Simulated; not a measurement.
Level of theory: DFT PBE, scalar-relativistic, plane waves, PAW. All cells share a 420 eV cutoff and Γ-centred k meshes spaced at most about 0.3 Å⁻¹ (about 0.25 or finer for metals, 2π included). Spin is collinear.

Temperature and zero-point effects are left out.

Two forms of FeB4 were relaxed alike.

1. (parallel moments up to 0.9 μB)

```cif
data_structure
_symmetry_space_group_name_H-M 'P-6m2'
_symmetry_Int_Tables_number 187
_cell_length_a 3.6036
_cell_length_b 3.6036
_cell_length_c 3.5934
_cell_angle_alpha 90.000
_cell_angle_beta 90.000
_cell_angle_gamma 120.000
_cell_volume 40.41
loop_
_atom_site_label
_atom_site_type_symbol
_atom_site_symmetry_multiplicity
_atom_site_Wyckoff_symbol
_atom_site_fract_x
_atom_site_fract_y
_atom_site_fract_z
_atom_site_occupancy
B1 B 3 j 0.83002 0.16998 0.00000 1
B2 B 1 c 0.33333 0.66667 0.00000 1
Fe1 Fe 1 b 0.00000 0.00000 0.50000 1
```

2. (parallel moments up to 1.3 μB)

```cif
data_structure
_symmetry_space_group_name_H-M 'P-3m1'
_symmetry_Int_Tables_number 164
_cell_length_a 2.8646
_cell_length_b 2.8646
_cell_length_c 5.7137
_cell_angle_alpha 90.000
_cell_angle_beta 90.000
_cell_angle_gamma 120.000
_cell_volume 40.60
loop_
_atom_site_label
_atom_site_type_symbol
_atom_site_symmetry_multiplicity
_atom_site_Wyckoff_symbol
_atom_site_fract_x
_atom_site_fract_y
_atom_site_fract_z
_atom_site_occupancy
B1 B 2 d 0.33333 0.66667 0.23174 1
B2 B 2 c 0.00000 0.00000 0.35288 1
Fe1 Fe 1 a 0.00000 0.00000 0.00000 1
```

Question: Which form is favoured at zero pressure, and by what margin per atom?

Answer: Cell 2 is lower, by 0.38 eV/atom. Cell 1 has space group P-6m2 (No. 187), 8.1 Å³/atom and no gap on its mesh; cell 2 has space group P-3m1 (No. 164), 8.1 Å³/atom and no gap. Counting B atoms around Fe (those within 1.25 times the shortest such distance or 1.15 times the sum of covalent radii, 1.27 where that leaves under three), cell 1 has Fe 6 and cell 2 has Fe 8. Cell 1 and cell 2 both hold B–B nets. Even the lower one lies +0.28 eV/atom against the reference forms of the elements (uncorrected), so neither is stable at this level. Both come from invented guesses. The lowest form computed isn't among them: it has space group Pnnm (No. 58), 7.2 Å³/atom, is reached from a cell as deposited in COD and lies 0.46 eV/atom below the best shown.

The magnetic state reached may not be the lowest. Cells relaxed within their symmetry can be saddle points. Some candidate types were left out of the draw beforehand, so a known form may be missing.
